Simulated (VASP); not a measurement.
# ScAl (Pm-3m) in VASP: further runs, part 2 of 2

VASP 6.6.1.

### Step 5. Relaxation of cell and atoms, AM05

INCAR

```
SYSTEM = ScAl
PREC = Accurate
ENCUT = 600
EDIFF = 1E-7
ISMEAR = -1
SIGMA = 0.05
LREAL = .FALSE.
LASPH = .TRUE.
NELM = 60
ALGO = Normal
ISIF = 3
LWAVE = .FALSE.
LCHARG = .FALSE.
GGA = AM
IBRION = 2
NSW = 60
EDIFFG = -0.02
```

KPOINTS

```
regular mesh
0
G
  8 8 8
  0 0 0
```

POSCAR

```
ScAl
1.0
    3.3703489700      0.0000000000      0.0000000000
    0.0000000000      3.3703489700      0.0000000000
    0.0000000000      0.0000000000      3.3703489700
Sc Al
1 1
Direct
    0.5000000000      0.5000000000      0.5000000000
    0.0000000000      0.0000000000      0.0000000000
```

Potentials or basis: VASP PAW PBE potentials, release 64 (Sc_sv, Al).

Run with:

```console
> cat potpaw_PBE.64/Sc_sv/POTCAR potpaw_PBE.64/Al/POTCAR > POTCAR
> mpirun -np 1 vasp_std > vasp.out
```

OUTCAR:

```text
SYSTEM = ScAl
   PREC = Accurate
   ENCUT = 600
   EDIFF = 1E-7
   ISMEAR = -1
   LREAL = .FALSE.
   LASPH = .TRUE.
   NELM = 60
   ISIF = 3
   GGA = AM
   IBRION = 2
   NSW = 60
   EDIFFG = -0.02

 ion  position               nearest neighbor table
   1  0.500  0.500  0.500-   2 2.92   2 2.92   2 2.92   2 2.92   2 2.92   2 2.92   2 2.92   2 2.92

   2  0.000  0.000  0.000-   1 2.92   1 2.92   1 2.92   1 2.92   1 2.92   1 2.92   1 2.92   1 2.92

  LATTYP: Found a simple cubic cell.
 ALAT       =     3.3703489700

  Lattice vectors:

 A1 = (   3.3703489700,   0.0000000000,   0.0000000000)
 A2 = (   0.0000000000,   3.3703489700,   0.0000000000)
 A3 = (   0.0000000000,   0.0000000000,   3.3703489700)

Analysis of symmetry for initial positions (statically):
=====================================================================
[... 268 lines left out ...]
      3     -21.6593      2.00000
      4     -21.6593      2.00000
      5      -2.3802      2.00000
      6       5.4368      2.00000
      7       5.4368      2.00000
      8       8.9320      0.00000
      9       8.9320      0.00000
     10       8.9320      0.00000
     11       9.9790      0.00000
[... 309 lines left out ...]
 k-point    24 :       0.5000    0.3750    0.1250
  band No.  band energies     occupation
      1     -42.8934      2.00000
      2     -21.8268      2.00000
      3     -21.7960      2.00000
      4     -21.6531      2.00000
      5       1.3925      2.00000
      6       3.5308      2.00000
      7       4.5308      2.00000
      8       6.1681      0.75770
      9       7.7225      0.00000
     10       7.8555      0.00000
     11       9.9979      0.00000

 [... further k-points ...]

------------------------ aborting loop because EDIFF is reached ----------------------------------------

  FORCE on cell =-STRESS in cart. coord.  units (eV):
  Direction    XX          YY          ZZ          XY          YZ          ZX
  --------------------------------------------------------------------------------------
  -------------------------------------------------------------------------------------
  Total        0.0006206      0.0006206      0.0006206     -0.0000000     -0.0000000      0.0000000
  in kB        0.0264991      0.0264991      0.0264991     -0.0000000     -0.0000000      0.0000000
  external PRESSURE =       0.0264991 kB  Pullay stress =       0.0000000 kB
[... 17 lines left out ...]
  FREE ENERGIE OF THE ION-ELECTRON SYSTEM (eV)
  ---------------------------------------------------
  free  energy   TOTEN  =       -11.3265198132 eV

  energy  without entropy=      -11.3175995731  energy(sigma->0) =      -11.32205969

 reached required accuracy - stopping structural energy minimisation
```

OSZICAR:

```text
N       E                     dE             d eps       ncg     rms          rms(c)
DAV:   1     0.155920608100E+03    0.15592E+03   -0.72523E+03   778   0.134E+03
DAV:   2    -0.827620035166E+01   -0.16420E+03   -0.16127E+03   842   0.415E+02
DAV:   3    -0.124257729637E+02   -0.41496E+01   -0.40049E+01  1209   0.851E+01
DAV:   4    -0.125027319359E+02   -0.76959E-01   -0.76552E-01  1254   0.842E+00
[... 24 lines left out ...]
DAV:   3    -0.113266157393E+02    0.28204E-03   -0.42772E-04  1181   0.261E-01    0.677E-02
DAV:   4    -0.113265203217E+02    0.95418E-04   -0.24060E-04   903   0.142E-01    0.191E-02
DAV:   5    -0.113265201731E+02    0.14860E-06   -0.50747E-06  1209   0.310E-02    0.816E-03
DAV:   6    -0.113265197829E+02    0.39024E-06   -0.48121E-07  1277   0.639E-03    0.801E-04
DAV:   7    -0.113265198132E+02   -0.30273E-07   -0.64455E-08   421   0.405E-03
   3 F= -.11326520E+02 E0= -.11322060E+02  d E =-.383151E-02
```

It took 32 s on 1 thread of Intel Xeon Platinum 8488C (Sapphire Rapids), shared host; peak memory 0.17 GiB.

What came out:

| Item | Value |
| --- | --- |
| Free energy | -11.3265 eV |
| Relaxed volume | 18.76 Å³/atom |
| Relaxed cell | a = 3.348 Å, b = 3.348 Å, c = 3.348 Å, α = 90.00°, β = 90.00°, γ = 90.00° |
| Space group after relaxing (to 0.05 Å) | Pm-3m (No. 221) |
| Energy gained by relaxing | 1.9 meV/atom |
| Ionic steps | 3 |
| Pressure after relaxing | 0.0 GPa |
| Band gap on the k mesh | none (metal or under the smearing width) |

Step by step:
| step | energy change (eV) | largest force (eV/Å) | pressure (GPa) | volume (Å³) |
| --- | --- | --- | --- | --- |
| 1 | 0.0000 | 0.0000 | -1.59 | 38.28 |
| 2 | -0.0033 | 0.0000 | 0.63 | 37.24 |
| 3 | -0.0038 | 0.0000 | 0.00 | 37.52 |

Final structure:
```
CELL_PARAMETERS angstrom
3.34790 0.00000 0.00000
0.00000 3.34790 0.00000
0.00000 0.00000 3.34790
ATOMIC_POSITIONS crystal
Sc 0.50000 0.50000 0.50000
Al 0.00000 0.00000 0.00000
```

Caveat: the PAW data sets were made with another functional, which shifts forces and pressure a little.

### Step 6. Relaxation of cell and atoms, PW91

Changes to INCAR since step 5:

```diff
@@ -13,3 +13,3 @@
 LCHARG = .FALSE.
-GGA = AM
+GGA = 91
 IBRION = 2
```

KPOINTS is that of step 5.

POSCAR is that of step 5.

Potentials or basis: VASP PAW PBE potentials, release 64 (Sc_sv, Al).

Run with:

```console
> cat potpaw_PBE.64/Sc_sv/POTCAR potpaw_PBE.64/Al/POTCAR > POTCAR
> mpirun -np 1 vasp_std > vasp.out
```

Wall time 26 s (1 thread of Intel Xeon Platinum 8488C (Sapphire Rapids), shared host); peak memory 0.17 GiB.

Results (log left out):

| Property | Result |
| --- | --- |
| Free energy | -10.8152 eV |
| Relaxed volume | 19.30 Å³/atom |
| Relaxed cell | a = 3.379 Å, b = 3.379 Å, c = 3.379 Å, α = 90.00°, β = 90.00°, γ = 90.00° |
| Space group after relaxing (to 0.05 Å) | Pm-3m (No. 221) |
| Energy gained by relaxing | 0.3 meV/atom |
| Ionic steps | 3 |
| Pressure after relaxing | 0.0 GPa |
| Band gap on the k mesh | none (metal or under the smearing width) |

Step by step:
```csv
step,energy change (eV),largest force (eV/Å),pressure (GPa),volume (Å³)
1,0.0000,0.0000,0.64,38.28
2,-0.0005,0.0000,-0.22,38.71
3,-0.0006,0.0000,0.00,38.60
```

Final structure:
```xyz
2
Lattice="3.3795 0.0000 0.0000 0.0000 3.3795 0.0000 0.0000 0.0000 3.3795" Properties=species:S:1:pos:R:3 pbc="T T T"
Sc    1.6897    1.6897    1.6897
Al    0.0000    0.0000    0.0000
```

Levels at points of the mesh, in eV from the Fermi level:
```tsv
k point	band 3	band 4	band 5	band 6	band 7	band 8	band 9	band 10	band 11
(0.00, 0.00, 0.00)	-28.05	-28.05	-8.43	-0.66	-0.66	2.64	2.64	2.64	3.68
(0.50, 0.00, 0.00)	-28.03	-28.03	-5.69	-4.52	0.26	0.75	0.75	2.87	3.71
(0.50, 0.50, 0.00)	-28.20	-28.02	-4.72	-1.85	-1.85	-0.81	1.50	1.50	3.59
(0.50, 0.50, 0.50)	-28.18	-28.18	-2.54	-2.54	-2.54	-0.55	2.92	2.92	2.92
```

Caveat: the PAW data sets were made with another functional, which shifts forces and pressure a little.

### Step 7. The reference run

An earlier run on the cell as given: functional PBE; potentials or basis VASP PAW PBE potentials, release 64 (Sc_sv, Al); cutoff 520 eV; k mesh 8 × 8 × 8; occupations fermi-dirac, width 0.05 eV; no spin polarisation.

* Pressure: 0.7 GPa
* Band gap on the k mesh: none (metal or under the smearing width)

### Step 8. Overview

```csv
task,level,cell,cutoff (eV),gap on the mesh (eV),pressure (GPa),relaxed volume (Å³/atom)
relaxation of cell and atoms,RPBE,relaxed,600,none,0.0,19.84
relaxation of cell and atoms,revPBE,relaxed,600,none,0.0,19.71
relaxation of cell and atoms,BLYP,relaxed,600,none,0.0,19.91
relaxation of cell and atoms,AM05,relaxed,600,none,0.0,18.76
relaxation of cell and atoms,PW91,relaxed,600,none,0.0,19.30
single point,PBE,as given,520,none,0.7,-
```

Alike in all rows: potentials or basis VASP PAW PBE potentials, release 64 (Sc_sv, Al); no spin polarisation; k mesh 8 × 8 × 8; smearing fermi-dirac 0.05 eV.

Caveats: the PAW data sets were made with another functional, which shifts forces and pressure a little (some runs).

Absolute energies hang on the potentials; compare differences alone.
